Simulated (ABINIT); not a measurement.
# SnSeS (P3m1) in ABINIT: relaxation of cell and atoms with r2SCAN

Aim: the relaxation of cell and atoms of SnSeS with r2SCAN.

Everything below comes from runs of ABINIT 10.8.3 (patched build). Logs are shortened: lines on timing, memory, paths and dates and some standing lists are left out, and cuts for length are marked. The log counts tension as positive stress, the text compression.

## Step 1: The structure

It takes space group P3m1 (No. 156, trigonal). Conventional cell: a = 3.760 Å, b = 3.760 Å, c = 6.364 Å, α = 90.00°, β = 90.00°, γ = 120.00°. Around Sn (site symmetry 3m) lie 3 S at 2.61 Å and 3 Se at 2.69 Å. Se (site symmetry 3m) has 3 Sn at 2.69 Å as nearest neighbours. S (site symmetry 3m) is surrounded by 3 Sn at 2.61 Å.

The cell comes from a database or a generator and needn't be the stable form of this composition.

## Step 2: Relaxation of cell and atoms, r2SCAN

Input file run.abi:

```
pp_dirpath "./"
pseudos "Sn.GGA_PBE-JTH.xml, Se.GGA_PBE-JTH.xml, S.GGA_PBE-JTH.xml"

acell 3*1.0
rprim
     7.1057532950     0.0000000000     0.0000000000
    -3.5528766475     6.1537628664     0.0000000000
     0.0000000000     0.0000000000    12.0262643192
ntypat 3
znucl 50 34 16
natom 3
typat 1 2 3
xred
     0.3333333333     0.6666666667     0.0076460600
     0.0000000000     0.0000000000     0.7577104000
     0.6666666667     0.3333333333     0.2346445400
chkprim 0
chksymtnons 0
tolsym 1.0e-6

ecut 26.0
pawecutdg 48.0
pawovlp -1

kptopt 1
ngkpt 7 7 3
nshiftk 1
shiftk 0.0 0.0 0.0

ixc -497498
usekden 1
pawxcdev 0

nband 17
occopt 3
tsmear 0.05 eV

nstep 100
tolvrs 1.0e-7

iomode 3
prtwf 0
prtden 0
prteig 0
prtebands 0

ionmov 2
ntime 60
tolmxf 0.0005
optcell 2
dilatmx 1.08
ecutsm 0.5
```

Potentials or basis: JTH PAW PBE v2.0.

Launch:

```console
> mpirun --bind-to none -np 4 abinit run.abi > log 2>&1
```

run.abo:

```text
.Version 10.8.3 of ABINIT
 Symmetries : space group P3 m 1 (#156); Bravais hP (primitive hexag.)
================================================================================
 Values of the parameters that define the memory need of the present run
     intxc =       0    ionmov =       2      iscf =      17    lmnmax =      18
     lnmax =       6     mgfft =      60  mpssoang =       3    mqgrid =    4051
     natom =       3  nloc_mem =       2    nspden =       1   nspinor =       1
    nsppol =       1      nsym =       6    n1xccc =       1    ntypat =       3
    occopt =       3   xclevel =       2
       mpw =        4205          nfft =       77760          nkpt =          20
Pmy_natom=         1
 PAW method is used; the additional fine FFT grid is defined by:
   mgfftf=        90    nfftf =    207360
================================================================================
================================================================================

--------------------------------------------------------------------------------
------------- Echo of variables that govern the present computation ------------
--------------------------------------------------------------------------------
 -outvars: echo values of preprocessed input variables --------
            acell      1.0000000000E+00  1.0000000000E+00  1.0000000000E+00 Bohr
              amu      1.18710000E+02  7.89600000E+01  3.20660000E+01
          chkprim           0
      chksymtnons           0
          dilatmx      1.08000000E+00
             ecut      2.60000000E+01 Hartree
           ecutsm      5.00000000E-01 Hartree
           ionmov           2
              ixc     -497498
         kptrlatt        7    0    0      0    7    0      0    0    3
          kptrlen      3.60787930E+01
            natom           3
            nband          17
            ngfft          36      36      60
          ngfftdg          48      48      90
             nkpt          20
            nstep         100
             nsym           6
            ntime          60
           ntypat           3
           occopt           3
          optcell           2
        pawecutdg      4.80000000E+01 Hartree
          pawovlp     -1.0000000000E+00
         pawxcdev           0
           prtden           0
        prtebands           0
           prteig           0
          prtkden           1
            prtwf           0
            rprim      7.1057532950E+00  0.0000000000E+00  0.0000000000E+00
                      -3.5528766475E+00  6.1537628664E+00  0.0000000000E+00
                       0.0000000000E+00  0.0000000000E+00  1.2026264319E+01
          spgroup         156
           tolmxf      5.00000000E-04
           tolsym      1.00000000E-06
           tolvrs      1.00000000E-07
           tsmear      1.83746611E-03 Hartree
            typat      1  2  3
          usekden           1
           useylm           1
           xangst     -1.8801016070E-10  2.1709540454E+00  4.8659717035E-02
                      -1.8801015093E-10  1.0854771125E-10  4.8220879327E+00
                       1.8801013535E+00  1.0854770228E+00  1.4932837200E+00
            xcart     -3.5528771261E-10  4.1025085778E+00  9.1953538560E-02
                      -3.5528769415E-10  2.0512544585E-10  9.1124255478E+00
                       3.5528766471E+00  2.0512542890E+00  2.8218972591E+00
             xred      3.3333333330E-01  6.6666666670E-01  7.6460600000E-03
                      -3.3333336091E-11  3.3333336091E-11  7.5771040000E-01
                       6.6666666663E-01  3.3333333337E-01  2.3464454000E-01
            znucl       50.00000   34.00000   16.00000

================================================================================

 chkinp: Checking input parameters for consistency.

================================================================================
== DATASET  1 ==================================================================

--- !DatasetInfo
iteration_state: {dtset: 1, }
dimensions: {natom: 3, nkpt: 20, mband: 17, nsppol: 1, nspinor: 1, nspden: 1, mpw: 4205, }
cutoff_energies: {ecut:  26.0, pawecutdg:  48.0, }
electrons: {nelect:   2.60000000E+01, charge:   0.00000000E+00, occopt:   3.00000000E+00, tsmear:   1.83746611E-03, }
meta: {optdriver: 0, ionmov: 2, optcell: 2, iscf: 17, paral_kgb: 0, }
...

 Real(R)+Recip(G) space primitive vectors, cartesian coordinates (Bohr,Bohr^-1):
 R(1)=  7.1057533  0.0000000  0.0000000  G(1)=  0.1407310  0.0812511  0.0000000
 R(2)= -3.5528766  6.1537629  0.0000000  G(2)=  0.0000000  0.1625022  0.0000000
 R(3)=  0.0000000  0.0000000 12.0262643  G(3)=  0.0000000  0.0000000  0.0831513
 Unit cell volume ucvol=  5.2587391E+02 bohr^3
 Angles (23,13,12)=  9.00000000E+01  9.00000000E+01  1.20000000E+02 degrees

 Coarse grid specifications (used for wave-functions):

 getcut: wavevector=  0.0000  0.0000  0.0000  ngfft=  36  36  60
         ecut(hartree)=     30.326   => boxcut(ratio)=   2.01254

 Fine grid specifications (used for densities):

[... 17 lines left out ...]
 Radius for shape functions =  2.00656599
 Compensation charge density is not taken into account in XC energy/potential

- pspini: atom type   3  psp file is ./S.GGA_PBE-JTH.xml
 Pseudopotential format is: paw10
 basis_size (lnmax)=  4 (lmn_size=  8), orbitals=   0   0   1   1
 Spheres core radius: rc_sph= 1.90380259
 Shapefunction is SIN type: shapef(r)=[sin(pi*r/rshp)/(pi*r/rshp)]**2
 Radius for shape functions =  1.40128485
 Compensation charge density is not taken into account in XC energy/potential

   1.56392020E+03                                ecore*ucvol(ha*bohr**3)
--------------------------------------------------------------------------------

================================================================================

=== [ionmov= 2] Broyden-Fletcher-Goldfarb-Shanno method (forces)
================================================================================

--- Iteration: ( 1/60) Internal Cycle: (1/1)
--------------------------------------------------------------------------------

---SELF-CONSISTENT-FIELD CONVERGENCE--------------------------------------------
[... 313 lines left out ...]
  7.10832403350382E+00  0.00000000000000E+00  0.00000000000000E+00
 -3.55416201675191E+00  6.15598919125076E+00  0.00000000000000E+00
  0.00000000000000E+00  0.00000000000000E+00  1.20494626627842E+01
 Unitary Cell Volume (ucvol) [Bohr^3]=  5.27269616100354E+02
 Angles (23,13,12)= [degrees]
  9.00000000000000E+01  9.00000000000000E+01  1.20000000000383E+02
 Lengths [Bohr]
  7.10832403350382E+00  7.10832403342153E+00  1.20494626627842E+01
 Stress tensor in cartesian coordinates (strten) [Ha/bohr^3]
  1.21644592578768E-06  0.00000000000000E+00  0.00000000000000E+00
  0.00000000000000E+00  1.21644609947253E-06  0.00000000000000E+00
  0.00000000000000E+00  0.00000000000000E+00 -2.91395059008256E-06
 Total energy (etotal) [Ha]= -5.75563045388385E+01

 Difference of energy with previous step (new-old):
           Absolute (Ha)= 1.31971E-06
           Relative     = 2.29290E-08

--- Iteration: ( 4/60) Internal Cycle: (1/1)
--------------------------------------------------------------------------------

---SELF-CONSISTENT-FIELD CONVERGENCE--------------------------------------------
[... 216 lines left out ...]
 Difference of energy with previous step (new-old):
           Absolute (Ha)=-1.15013E-06
           Relative     =-1.99826E-08

 At Broyd/MD step   5, gradients are converged :
  max grad (force/stress) = 4.0385E-04 < tolmxf= 5.0000E-04 ha/bohr (free atoms)

================================================================================

 ----iterations are completed or convergence reached----

 Mean square residual over all n,k,spin=   50.354E-09; max=  12.829E-06
 reduced coordinates (array xred) for    3 atoms
       0.333333333300      0.666666666700      0.007391818939
      -0.000000000033      0.000000000033      0.758263068355
       0.666666666633      0.333333333367      0.234346112706
 rms dE/dt=  2.1541E-03; max dE/dt=  4.4189E-03; dE/dt below (all hartree)
    1       0.000000000000      0.000000000000     -0.004561867884
    2       0.000000000000      0.000000000000     -0.001192689093
    3       0.000000000000      0.000000000000      0.004418889358

 cartesian coordinates (angstrom) at end:
    1     -0.00000000018803     2.17123402894666     0.04711212540606
    2     -0.00000000018803     0.00000000010856     4.83282735447434
    3      1.88034382637601     1.08561701452761     1.49361659715176

 cartesian forces (hartree/bohr) at end:
    1     -0.00000000000000    -0.00000000000000     0.00034179303551
    2     -0.00000000000000    -0.00000000000000     0.00006205996408
    3     -0.00000000000000    -0.00000000000000    -0.00040385299959
 frms,max,avg= 1.7756725E-04 4.0385300E-04   0.000E+00  0.000E+00  3.697E-05 h/b

 cartesian forces (eV/Angstrom) at end:
    1     -0.00000000000000    -0.00000000000000     0.01757570454671
    2     -0.00000000000000    -0.00000000000000     0.00319125166277
    3     -0.00000000000000    -0.00000000000000    -0.02076695620948
 frms,max,avg= 9.1308753E-03 2.0766956E-02   0.000E+00  0.000E+00  1.901E-03 e/A
 length scales=  7.106669709495  7.106669709413 12.044263389443 bohr
              =  3.760687653128  3.760687653085  6.373549703482 angstroms
 Fermi (or HOMO) energy (hartree) =   0.10315   Average Vxc (hartree)=  -0.36119
 Eigenvalues (hartree) for nkpt=  20  k points:
 kpt#   1, nband= 17, wtk=  0.00680, kpt=  0.0000  0.0000  0.0000 (reduced coord)
  -0.72196   -0.72196   -0.72045   -0.71980   -0.71980   -0.44321   -0.37901   -0.13093
   0.04347    0.04347    0.06662    0.07677    0.07677    0.14388    0.21924    0.27471
   0.27471
      occupation numbers for kpt#   1
   2.00000    2.00000    2.00000    2.00000    2.00000    2.00000    2.00000    2.00000
   2.00000    2.00000    2.00000    2.00000    2.00000    0.00000    0.00000    0.00000
   0.00000
 prteigrs : prtvol=0 or 1, do not print more k-points.

--- !EnergyTerms
iteration_state     : {dtset: 1, itime: 5, icycle: 1, }
comment             : Components of total free energy in Hartree
kinetic             :  1.95971628689982E+01
hartree             :  3.90292486533340E+01
xc                  : -1.61723238692121E+01
Ewald energy        : -5.36991425787836E+01
psp_core            :  2.96873512120773E+00
local_psp           : -1.01851382942502E+02
PAW spherical_terms :  5.25714317243656E+01
internal            : -5.75562710225923E+01
'-kT*entropy'       : -1.24605139243894E-08
total_energy        : -5.75562710350528E+01
total_energy_eV     : -1.56618592201319E+03
...

--- !EnergyTermsDC
iteration_state     : {dtset: 1, itime: 5, icycle: 1, }
comment             : '"Double-counting" decomposition of free energy'
band_energy         : -8.98406714772836E+00
Ewald energy        : -5.36991425787836E+01
psp_core            :  2.96873512120773E+00
xc_dc               : -4.29676496341065E+01
PAW spherical_terms :  4.51258173105865E+01
internal            : -5.75563069288242E+01
'-kT*entropy'       : -1.24605139243894E-08
total_energy_dc     : -5.75563069412847E+01
total_energy_dc_eV  : -1.56618689907153E+03
...

--- !EnergyTermsWithPAWCore
iteration_state     : {dtset: 1, itime: 5, icycle: 1, }
comment             : 'Components of total free energy, including PAW core contributions'
Total energy        : -9.00768013407038E+03
Total energy DC     : -9.00768016997661E+03
Total energy (eV)   : -2.45111463308439E+05
Total energy DC (eV): -2.45111464285497E+05
...

 rms coord change=  2.2587E-04   atom, delta coord (reduced):
     1        0.000000000000      0.000000000000     -0.000254241061
     2        0.000000000000      0.000000000000      0.000552668355
     3        0.000000000000      0.000000000000     -0.000298427294

 Cartesian components of stress tensor (hartree/bohr^3)
  sigma(1 1)=  3.34799403E-07  sigma(3 2)=  0.00000000E+00
  sigma(2 2)=  3.34799577E-07  sigma(3 1)=  0.00000000E+00
  sigma(3 3)= -3.19287722E-06  sigma(2 1)=  0.00000000E+00

-Cartesian components of stress tensor (GPa)         [Pressure=  2.4746E-02 GPa]
- sigma(1 1)=  9.85013851E-03  sigma(3 2)=  0.00000000E+00
- sigma(2 2)=  9.85014363E-03  sigma(3 1)=  0.00000000E+00
- sigma(3 3)= -9.39376911E-02  sigma(2 1)=  0.00000000E+00

== END DATASET(S) ==============================================================
================================================================================

 -outvars: echo values of variables after computation  --------
            acell      7.1066697095E+00  7.1066697094E+00  1.2044263389E+01 Bohr
           etotal     -5.7556306941E+01
            fcart     -0.0000000000E+00 -0.0000000000E+00  3.4179303551E-04
                      -0.0000000000E+00 -0.0000000000E+00  6.2059964082E-05
                      -0.0000000000E+00 -0.0000000000E+00 -4.0385299959E-04
            rprim      1.0000000000E+00  0.0000000000E+00  0.0000000000E+00
                      -5.0000000001E-01  8.6602540378E-01  0.0000000000E+00
                       0.0000000000E+00  0.0000000000E+00  1.0000000000E+00
           strten      3.3479940288E-07  3.3479957685E-07 -3.1928772245E-06
                       0.0000000000E+00  0.0000000000E+00  0.0000000000E+00
           xangst     -1.8803486397E-10  2.1712340289E+00  4.7112125406E-02
                      -1.8803439821E-10  1.0856171042E-10  4.8328273545E+00
                       1.8803438264E+00  1.0856170145E+00  1.4936165972E+00
             xred      3.3333333330E-01  6.6666666670E-01  7.3918189389E-03
                      -3.3333336091E-11  3.3333336091E-11  7.5826306835E-01
                       6.6666666663E-01  3.3333333337E-01  2.3434611271E-01
 Calculation completed.
```

Wall time 2.5 min (4 MPI ranks of Arm Neoverse V2, shared host); peak memory 0.76 GiB.

What came out:

* Free energy: -1566.1869 eV
* Relaxed volume: 26.02 Å³/atom
* Relaxed cell: a = 3.761 Å, b = 3.761 Å, c = 6.374 Å, α = 90.00°, β = 90.00°, γ = 120.00°
* Space group after relaxing (to 0.05 Å): P3m1 (No. 156)
* Energy gained by relaxing: 0.0 meV/atom
* Ionic steps: 5
* Pressure after relaxing: 0.0 GPa
* Largest force after relaxing: 0.021 eV/Å
* Band gap on the k mesh: 1.33 eV, indirect (least direct gap 1.77 eV)
* Valence electrons inside the program's atomic spheres: Sn 11.83; Se 3.96; S 3.55

Forces on the atoms (eV/Å):
```
Sn   0.000  0.000  0.018
Se   0.000  0.000  0.003
S    0.000  0.000 -0.021
```

Final structure:
```
Sn Se S
1.0
     3.76069    0.00000    0.00000
    -1.88034    3.25685    0.00000
     0.00000    0.00000    6.37355
Sn Se S
1 1 1
Direct
  0.33333 0.66667 0.00739
  0.00000 0.00000 0.75826
  0.66667 0.33333 0.23435
```

Levels at points of the mesh, in eV from the valence-band top:
```csv
k point,band 11,band 12,band 13,band 14,band 15,band 16
"(0.00, 0.00, 0.00)",-0.31,-0.03,-0.03,1.79,3.84,5.35
```

Caveat: totals of a meta-GGA on PAW files have another zero than those of a GGA; the PAW data sets were made with another functional, which shifts forces and pressure a little; spin-orbit coupling is left out, which moves the levels of the heavy elements; an odd mesh through Γ misses points on the zone boundary, where band edges often lie.
